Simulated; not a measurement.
# MgTe: stress in a strained cell, part 2 of 2

MgTe is deformed so: equal xx and yy strain of +2 %. What stress and forces result, by LAPW, PAW and all-electron datasets made for the crystal?

DFT PBEsol; a database cell (COD). «Crystal datasets» are all-electron PAW datasets made for this crystal.

### 5 Datasets made for this crystal

Contents of input.yaml:

```yaml
crystal:
  lattice:
    - [4.6308020612, 0.0, 0.0]
    - [-2.3154010306, 4.0103922249, 0.0]
    - [0.0, 0.0, 7.395]
  atoms:
    - { symbol: Mg, position: [0.3333333333, 0.6666666667, 0.0] }
    - { symbol: Mg, position: [0.6666666667, 0.3333333333, 0.5] }
    - { symbol: Te, position: [0.3333333333, 0.6666666667, 0.37] }
    - { symbol: Te, position: [0.6666666667, 0.3333333333, 0.87] }
kpoints:
  mp_grid: { grid: [10, 10, 6] }
scf:
  occupations: { method: fermi_dirac, width: 0.05 }
hamiltonian:
  xc: pbesol
  pseudopotentials: { kind: all_electron, datasets: crystal }
output:
  forces: true
  stress: true
  eigenvalues: true
  efg: { contact_densities: true }
```

Command:

```bash
dft run input.yaml --threads 1 --pin off --max-ram 4096MiB --backend cpu --events-out ev --progress --plain --runs-dir out
```

The log of the run:

```text
hamiltonian.pseudopotentials.datasets: crystal makes datasets for this crystal and solves the spheres of its atoms anew in each pass: cutoff 220.0 eV, the density's 880.0 eV; for an error of 0.50 meV an atom under PBE, 2.0 meV for the cell; an energy difference from a run of another recipe may be off by several times the error for the cell, under r2SCAN by more, where some 0.1 meV an atom stays at smaller errors; Mg in spheres of 1.360 Å, 10 of its electrons in bands; Te in spheres of 1.376 Å, 16 of its electrons in bands
Te: output.efg is read without spin–orbit coupling, which moves field gradients at and beside such atoms by some per cent and up to a factor of two; PAW files take it under magnetization.noncollinear and magnetization.spin_orbit
Engine: dft
Pseudopotentials: kind: all_electron
Pseudopotential: Mg, paw, valence charge 10, recommended cutoff 220 eV (normal), Koelling and Harmon's equation, gaussian nucleus
Pseudopotential: Te, paw, valence charge 16, recommended cutoff 220 eV (normal), Koelling and Harmon's equation, gaussian nucleus
Functional definition: PBEsol
  exchange = pbesol_x
  correlation = pbesol_c
Crystal: 4 atoms, lattice volume = 137.335 Å³
Basis set: ecut = 220 eV, 1013 PW (Γ), exchange–correlation on 48×48×72 points (8 copies of the dense FFT grid, shifted against one another)
Bands: 32, of which v1, the nominal top of the filled ones, is band 26 counted from 1 (25 counted from 0)
Symmetry: 12 space group operations
Space group: P63mc (ITA 186), of the structure as read, at distance tolerance 5.2e-5 Å
k-points: 56 of 600 (time reversal used)
Non-local potential: Mg, projectors of the file, l = 0: 3, l = 1: 3
Non-local potential: Te, projectors of the file, l = 0: 1, l = 1: 1, l = 2: 2
PAW form: soft (Blöchl's): semilocal exchange-correlation on the pseudo side does not see the compensation charge
PAW one-centre angular grid: Mg, 110 points (default); XC on its mesh's 2011 points in the sphere
PAW one-centre angular grid: Te, 590 points (default); XC on its mesh's 1857 points in the sphere
Initial density: superposition of atomic densities (neutral atoms: chi_scale 0, normalization atom)
Initial wavefunctions: pseudopotential atomic-orbital guess
Functional: x = pbesol(κ = 0.804, μ = 0.12345679012345678), c = pbesol(β = 0.046)
iter 1 solved again at ethr=3.02e-3 eV; its pass at ethr=1.00e-1 eV (dr2=1.57e0 eV) is discarded
SCF iter   1: F=—  HF=-380494.838572 eV  |F-HF|=—  |Δ(HF+E_count)|=         —  Δρ=2.43e-2  dr2=1.53e0  ethr=3.02e-3  ⟨swp⟩=4.2  Hψ=9774  notcnv=0
preconditioner: auto → Resta (q_TF=auto, 2.321 Å⁻¹)  ε∞=3.1  [insulator: Δε(μ)=2.602 eV  Ē_g=8.797 eV  σ=0.050 eV  W_gap=1.00  n_scr=34 (ndim 8)  ℏωp=12.7 eV  f_vac=0.054  D(μ)=0.00/eV (n_scr^D=0)  ε∞_Penn≈3.1]
SCF iter   2: F=—  HF=-380494.498465 eV  |F-HF|=—  |Δ(HF+E_count)|=   3.40e-1  Δρ=1.28e-2  dr2=3.65e-1  ethr=2.95e-3  ⟨swp⟩=3.1  Hψ=4085  notcnv=0  defer=1
iter 3 solved again at ethr=3.82e-5 eV; its pass at ethr=7.03e-4 eV (dr2=1.99e-2 eV) is discarded
SCF iter   3: F=—  HF=-380494.448963 eV  |F-HF|=—  |Δ(HF+E_count)|=   4.95e-2  Δρ=3.59e-3  dr2=1.89e-2  ethr=3.82e-5  ⟨swp⟩=3.2  Hψ=8935  notcnv=0  defer=6
SCF iter   4: F=—  HF=-380494.451789 eV  |F-HF|=—  |Δ(HF+E_count)|=   2.83e-3  Δρ=1.63e-3  dr2=3.84e-3  ethr=3.64e-5  ⟨swp⟩=2.3  Hψ=3404  notcnv=0  defer=5
SCF iter   5: F=—  HF=-380494.453773 eV  |F-HF|=—  |Δ(HF+E_count)|=   1.98e-3  Δρ=2.16e-4  dr2=9.33e-5  ethr=7.38e-6  ⟨swp⟩=3.2  Hψ=3832  notcnv=0  defer=3
SCF iter   6: F=—  HF=-380494.453924 eV  |F-HF|=—  |Δ(HF+E_count)|=   1.51e-4  Δρ=8.79e-5  dr2=2.04e-5  ethr=1.79e-7  ⟨swp⟩=3.1  Hψ=4560  notcnv=0
SCF iter   7: F=—  HF=-380494.453959 eV  |F-HF|=—  |Δ(HF+E_count)|=   3.56e-5  Δρ=2.96e-5  dr2=2.27e-6  ethr=3.92e-8  ⟨swp⟩=3.1  Hψ=3727  notcnv=0  defer=1
SCF iter   8: F=—  HF=-380494.453961 eV  |F-HF|=—  |Δ(HF+E_count)|=   2.23e-6  Δρ=1.03e-5  dr2=1.63e-7  ethr=4.36e-9  ⟨swp⟩=3.1  Hψ=4107  notcnv=0  defer=1
SCF iter   9: F=—  HF=-380494.453962 eV  |F-HF|=—  |Δ(HF+E_count)|=   1.65e-7  Δρ=2.96e-6  dr2=2.99e-8  ethr=3.13e-10  ⟨swp⟩=3.0  Hψ=3834  notcnv=0  defer=1
SCF iter  10: F=—  HF=-380494.453975 eV  |F-HF|=—  |Δ(HF+E_count)|=   1.31e-5  Δρ=5.32e-6  dr2=8.45e-9  ethr=5.75e-11  ⟨swp⟩=4.0  Hψ=5378  notcnv=0
SCF iter  11: F=—  HF=-380494.453974 eV  |F-HF|=—  |Δ(HF+E_count)|=   5.50e-7  Δρ=1.99e-5  dr2=9.30e-7  ethr=1.63e-11  ⟨swp⟩=5.0  Hψ=5335  notcnv=0
SCF iter  12: F=—  HF=-380494.453975 eV  |F-HF|=—  |Δ(HF+E_count)|=   5.65e-7  Δρ=9.29e-6  dr2=1.87e-7  ethr=1.63e-11  ⟨swp⟩=4.9  Hψ=6203  notcnv=0  defer=1
SCF iter  13: F=-380494.453975 eV  HF=-380494.453975 eV  |F-HF|=3.32e-9  |Δ(HF+E_count)|=   3.14e-9  Δρ=1.97e-6  dr2=7.06e-9  ethr=1.63e-11  ⟨swp⟩=4.0  Hψ=5184  notcnv=0
SCF 1 converged in 13 iterations: F = -380494.453972 eV  dr2 = 7.06e-9
  Residual-converged pass: ⟨swp⟩=3.1  Hψ=3109  notcnv=0  max |occ|·‖R‖ = 6.6e-6 eV (tolerance 6.7e-6 eV)  dr2=6.97e-9  dr2_onsite=1.07e-8  max |Δocc| = 1.3e-15
SCF converged after 13 iterations
Free energy (F): -380494.453972 eV
Harris-Foulkes:  -380494.453972 eV  (|F-HF|=3.32e-9)
Internal energy: -380494.453972 eV  (E = F + TS)
E sigma→0 (E₀):  -380494.453972 eV
Past the cutoff: the bands carry plane waves up to 1.75 times it, of which those up to 1.5 times it add -0.000316 eV an atom, each by itself; the spheres take 0.000756 eV an atom off the energy for waves past 1.75 times it
By the cutoff:   a pressure is off by up to 0.008 GPa (1.2 times the spheres' own share and the shells' term, over an atom's volume, and 0.004 GPa: a bound that held against runs at twice the plane waves)
Past the cutoffs: a stress includes 0.0030 GPa for waves and charges beyond them, in addition to the slope of what the spheres take
In the spheres:  the bands' charges fall short by 1.5e-6 e at most (sound up to 1e-3)
Fermi energy:    6.184119 eV
--- Per-component energies (eV) ---
  The terms above E_closure are by the made datasets' own strengths, without shells solved beside the bands.
--- Forces (eV/Å), atoms counted from 1 ---
  atom   1  Mg    -0.00000000    -0.00000000    -0.32439176
  atom   2  Mg    -0.00000000     0.00000000    -0.32439176
  atom   3  Te     0.00000000    -0.00000000     0.32440492
  atom   4  Te     0.00000000     0.00000000     0.32440492
  max |Σ_I F_I| component: 2.63e-5 eV/Å
--- Stress (GPa, compression-positive) ---
       -1.593931       0.000000       0.000000
        0.000000      -1.593931       0.000000
        0.000000       0.000000       0.593599
  P = ⅓ Tr σ = -0.8648 GPa (-8.648 kbar)
--- PAW observables at the nuclei: V_zz in 10²¹ V/m², potentials from the cell's mean, atoms counted from 1 ---
  atom   1  Mg V_zz =    -0.444299   η = 0.0000   by run symmetry: allowed
            electrostatic potential = -1097.690180 V   contact ρ = 7768.442149 e/Å³
  atom   2  Mg V_zz =    -0.444299   η = 0.0000   by run symmetry: allowed
            electrostatic potential = -1097.690180 V   contact ρ = 7768.442149 e/Å³
  atom   3  Te V_zz =    -0.777402   η = 0.0000   by run symmetry: allowed
            electrostatic potential = -8641.493289 V   contact ρ = 1466448.471451 e/Å³
  atom   4  Te V_zz =    -0.777402   η = 0.0000   by run symmetry: allowed
            electrostatic potential = -8641.493289 V   contact ρ = 1466448.471451 e/Å³
--- Band table (eV; the first three rows and the last of 56) ---
  k-point 0: bands = ["-69.8336", "-69.8336", "-36.7815", "-36.7815", "-36.7815", "-36.7815", "-36.7781", "-36.7780", "-30.0686", "-30.0683", "-30.0638", "-30.0638", "-30.0636", "-30.0636", "-30.0568", "-30.0568", "-30.0565", "-30.0565", "-5.2208", "-4.6082", "1.7251", "4.4692", "4.4692", "4.9415", "4.9825", "4.9825", "7.2533", "7.8011", "10.1581"]
  k-point 1: bands = ["-69.8336", "-69.8336", "-36.7815", "-36.7815", "-36.7815", "-36.7815", "-36.7781", "-36.7780", "-30.0686", "-30.0684", "-30.0637", "-30.0637", "-30.0636", "-30.0636", "-30.0568", "-30.0568", "-30.0565", "-30.0565", "-5.1856", "-4.6568", "1.8768", "4.5001", "4.5001", "4.5297", "4.9441", "4.9441", "7.6377", "7.8739", "10.1656"]
  k-point 2: bands = ["-69.8336", "-69.8336", "-36.7815", "-36.7815", "-36.7815", "-36.7815", "-36.7781", "-36.7780", "-30.0686", "-30.0684", "-30.0637", "-30.0637", "-30.0637", "-30.0637", "-30.0567", "-30.0567", "-30.0566", "-30.0566", "-5.0862", "-4.7827", "2.3075", "3.7428", "4.5867", "4.5867", "4.8425", "4.8425", "8.0708", "8.1999", "10.2343"]
  k-point 55: bands = ["-69.8336", "-69.8336", "-36.7816", "-36.7816", "-36.7815", "-36.7815", "-36.7780", "-36.7780", "-30.0682", "-30.0682", "-30.0638", "-30.0638", "-30.0636", "-30.0636", "-30.0566", "-30.0566", "-30.0565", "-30.0565", "-4.5244", "-4.5244", "2.0584", "2.0584", "3.1826", "3.1826", "4.3568", "4.3568", "8.8134", "8.8134", "10.0725"]
```

It took 63 s on 1 thread of Arm Neoverse V1, shared host; peak memory 0.93 GiB.

Read from it: pressure -0.86 GPa; gap on the k mesh 2.27 eV; largest force 0.324 eV/Å; Vzz Mg1 -0.44 (η = 0.00), Te3 -0.78 (η = 0.00) (10²¹ V/m²).

### 6 Stress and forces compared

Stress (GPa, compression positive):

| method | xx | yy | zz | yz | xz | xy |
| --- | --- | --- | --- | --- | --- | --- |
| LAPW | -1.59 | -1.59 | 0.60 | 0.00 | 0.00 | 0.00 |
| PAW | -1.59 | -1.59 | 0.60 | 0.00 | 0.00 | 0.00 |
| crystal datasets | -1.59 | -1.59 | 0.59 | 0.00 | 0.00 | 0.00 |

Forces (eV/Å):

| atom | LAPW x | LAPW y | LAPW z | PAW x | PAW y | PAW z | crystal datasets x | crystal datasets y | crystal datasets z |
| --- | --- | --- | --- | --- | --- | --- | --- | --- | --- |
| Mg1 | 0.000 | 0.000 | -0.324 | 0.000 | 0.000 | -0.325 | 0.000 | 0.000 | -0.324 |
| Mg2 | 0.000 | 0.000 | -0.324 | 0.000 | 0.000 | -0.325 | 0.000 | 0.000 | -0.324 |
| Te3 | 0.000 | 0.000 | 0.324 | 0.000 | 0.000 | 0.325 | 0.000 | 0.000 | 0.324 |
| Te4 | 0.000 | 0.000 | 0.324 | 0.000 | 0.000 | 0.325 | 0.000 | 0.000 | 0.324 |

| method | pressure (GPa) | gap on the k mesh (eV) | largest force (eV/Å) | Vzz Mg1 (10²¹ V/m²) | Vzz Te3 (10²¹ V/m²) | SCF cycles, by the record's count |
| --- | --- | --- | --- | --- | --- | --- |
| LAPW | -0.86 | 2.27 | 0.324 | – | – | 8 |
| PAW | -0.86 | 2.27 | 0.325 | -0.41 | -0.77 | 6 |
| crystal datasets | -0.86 | 2.27 | 0.324 | -0.44 | -0.78 | 13 |

### 7 Summary of results

The summary covers parts 1 to 2.

```
                                 quantity                                              value
                                 pressure  LAPW -0.86, PAW -0.86, crystal datasets -0.86 GPa
largest shear or deviatoric stress (LAPW)                                           1.46 GPa
```

In words: The largest part of the stress beyond the pressure is 1.46 GPa in size, in the zz component; the atoms are carried along and not relaxed. No run of the undeformed cell stands beside it, so pressure and stress hold what the given cell had before the change, as far as its symmetry allows. PAW: stress within 0.01 GPa of LAPW, forces within 1 meV/Å. Crystal datasets: stress within 0.01 GPa of LAPW, forces within 1 meV/Å. Spin-orbit coupling is left out, though the cell holds Te; in elements this heavy it can shift bands and gaps by tenths of an eV.

The gaps are Kohn-Sham values of a semilocal functional, not quasiparticle or optical gaps. Such gaps usually fall short of the measured ones; spin-orbit coupling, left out here, narrows gaps with Te, so the two errors partly cancel.
